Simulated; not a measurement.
# One structure, 3 elements: Ca2PdO3, Sr2PdO3, Ba2PdO3

Plane-wave DFT with scalar-relativistic PAW potentials, cutoff 420 eV, Γ-centred meshes chosen by cell and gap, Gaussian smearing with energies taken to zero width. Every cell was relaxed (cell and atoms) in a run of its own, within the symmetry of its start. Functional: PBEsol.

All members share space group Immm and the same sites; only the element on one set of sites changes (Ca, Sr, Ba). Members needn't be the stable form of their composition. Energies over the elements, where given, are against the elements' standard states in the same functional (H₂, N₂, O₂ and halogens uncorrected, Hg as a solid). The first member:

Space group Immm (No. 71). a = 3.267 Å, b = 3.896 Å, c = 12.148 Å, α = 90.00°, β = 90.00°, γ = 90.00°
| atom | site | symmetry | x | y | z |
| --- | --- | --- | --- | --- | --- |
| Ca | 4i | mm2 | 0.0000 | 0.0000 | 0.6493 |
| Pd | 2a | mmm | 0.0000 | 0.0000 | 0.0000 |
| O | 2d | mmm | 0.0000 | 0.5000 | 0.0000 |
| O | 4i | mm2 | 0.0000 | 0.0000 | 0.8343 |

| compound | V (Å³/atom) | a (Å) | b (Å) | c (Å) | gap on mesh (eV) | energy over elements (eV/atom) |
| --- | --- | --- | --- | --- | --- | --- |
| Ca2PdO3 | 12.89 | 3.267 | 3.896 | 12.148 | 0.13 | -2.183 |
| Ba2PdO3 | 16.98 | 3.810 | 4.065 | 13.153 | 0.00 | -2.057 |

**Question.** Predict the member with Sr.

**Answer.** V (Å³/atom) 14.73, a (Å) 3.512, b (Å) 3.970, c (Å) 12.679, gap on mesh (eV) 0.19, energy over elements (eV/atom) -2.137. Interpolating linearly in period between Ca and Ba would give 14.93 Å³/atom (1.4 % too large), with -2.120 eV/atom over the elements. Over the whole series the volume grows at each step down the group; a gap opens only for Ca, Sr (gaps under about 0.1 eV aren't resolved; a zero can be real, or an error of the semilocal functional, which closes small gaps); binding against the elements weakens.

Spin-orbit coupling is left out, which matters for the bands of heavy elements. Spin polarisation was left out, and a magnetic state may lie lower.

Run times: 8 timed runs behind this needed 0.71 s to 11 min of wall time each (median 5.1 s), on 1 to 4 threads of Arm Neoverse V1 or Intel Xeon 6975P-C (Granite Rapids), where recorded. Launch command of the longest: `dft run input.yaml --threads 1 --pin off --max-ram 2560MiB --backend cpu --events-out ev --progress --plain --runs-dir out`. Some hosts were shared with other jobs. The program was a development build.
